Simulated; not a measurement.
# A series in volume scale on YAs

Results calculated with an electronic-structure code, not measured. Periodic Kohn-Sham DFT of a crystal at fixed atoms, scaled to volume_scale times the given cell; pressure positive in compression, energy less spherical unpolarised free atoms, largest_vzz the field gradient of largest size among the nuclei.

The cell before it is scaled or strained (space group Fm-3m, No. 225):
```
CELL_PARAMETERS angstrom
0.00000 2.89300 2.89300
2.89300 0.00000 2.89300
2.89300 2.89300 0.00000
ATOMIC_POSITIONS crystal
Y 0.00000 0.00000 0.00000
As 0.50000 0.50000 0.50000
```

Settings of every row: method all-electron LAPW; functional PBEsol; relativity scalar; k mesh 12x12x12; filling fermi-dirac; smearing width 0.05 eV; basis error target 0.25 meV/atom; nucleus gaussian.

Atom start moment: 0 on all atoms.

| row | volume scale | V (Å³/atom) | energy less free atoms (eV/atom) | pressure (GPa) |
| --- | --- | --- | --- | --- |
| 1 | 0.94 | 22.76 | -6.614 | 3.792 |
| 2 | 0.96 | 23.244 | -6.6224 | 1.821 |
| 3 | 0.98 | 23.729 | ? | ? |
| 4 | 0.99 | 23.971 | -6.6246 | -0.78 |
| 5 | 1 | 24.213 | -6.6229 | -1.562 |
| 6 | 1.01 | 24.455 | -6.6199 | -2.304 |
| 7 | 1.02 | 24.697 | -6.6159 | -3.01 |
| 8 | 1.04 | 25.181 | -6.6048 | -4.317 |
| 9 | 1.06 | 25.666 | -6.5899 | -5.497 |

Question: what energy less free atoms and pressure should row 3 give?

Worked fit of energy less free atoms. Take u = (V_r/V)^(2/3) − 1 with V_r = 24.334 Å³ an atom, which is twice the finite (Eulerian) strain; such expansions in the strain, on which the Birch-Murnaghan equation of state is built, carry the rest volume and the bulk modulus. The shown rows have u = 0.04559, 0.03102, 0.01007, 0.00333, -0.0033, -0.00982, -0.02255, -0.0349. Least squares give energy less free atoms = −6.62152 − 0.4416 × u + 13.31 × u² eV/atom; a straight line predicts inner rows, each left out in turn, worse (root mean square 0.007 against 3.4e-05 eV/atom). The rows lie off it by 0.0000, 0.0000, 0.0000, -0.0001, 0.0000, 0.0000, 0.0000, 0.0000. Its lowest point lies at u = 0.0166, or V = 23.74 Å³ an atom, and the curvature there gives the bulk modulus at fixed shape and fractions, B = (4/9)(1 + u)² E″(u)/V = 82.5 GPa. The withheld row has u = 0.01693, so the fit gives −6.62152 − 0.4416 × (0.01693) + 13.31 × (0.01693)² = -6.6252 eV/atom.

The calculation gave -6.6252 eV/atom. The fit meets it to the printed digit.

Worked fit of pressure. Take u = (V_r/V)^(2/3) − 1 with V_r = 24.334 Å³ an atom, which is twice the finite (Eulerian) strain; such expansions in the strain, on which the Birch-Murnaghan equation of state is built, carry the rest volume and the bulk modulus. The shown rows have u = 0.04559, 0.03102, 0.01007, 0.00333, -0.0033, -0.00982, -0.02255, -0.0349. Least squares give pressure = −1.9381 + 111.966 × u + 292.44 × u² + 184 × u³ GPa; a parabola predicts inner rows, each left out in turn, worse (root mean square 0.003 against 0.0012 GPa). The rows lie off it by 0.000, -0.001, 0.001, 0.000, 0.000, 0.000, -0.001, 0.000. The pressure vanishes at u = 0.0166, or V = 23.74 Å³ an atom, and there the bulk modulus at fixed shape and fractions is B = −V dP/dV = (2/3)(1 + u) dP/du = 82.6 GPa. The withheld row has u = 0.01693, so the fit gives −1.9381 + 111.966 × (0.01693) + 292.44 × (0.01693)² + 184 × (0.01693)³ = 0.042 GPa.

The calculation gave 0.043 GPa. The fit lies 0.001 GPa (2.3 % of the value, 0.011 % of the column's range) below it, one unit of the last digit.

Run times: 9 timed runs behind this (inputs of 2 atoms) needed 12 to 41 s of wall time each (median 27 s), on one thread of Arm Neoverse V1 or Intel Xeon 6975P-C (Granite Rapids). Launch command: `dft run input.yaml --threads 1 --pin off --max-ram 3072MiB --backend cpu --events-out ev --progress --plain --runs-dir out`. The hosts were shared, so the times are rough. The program was a development build.
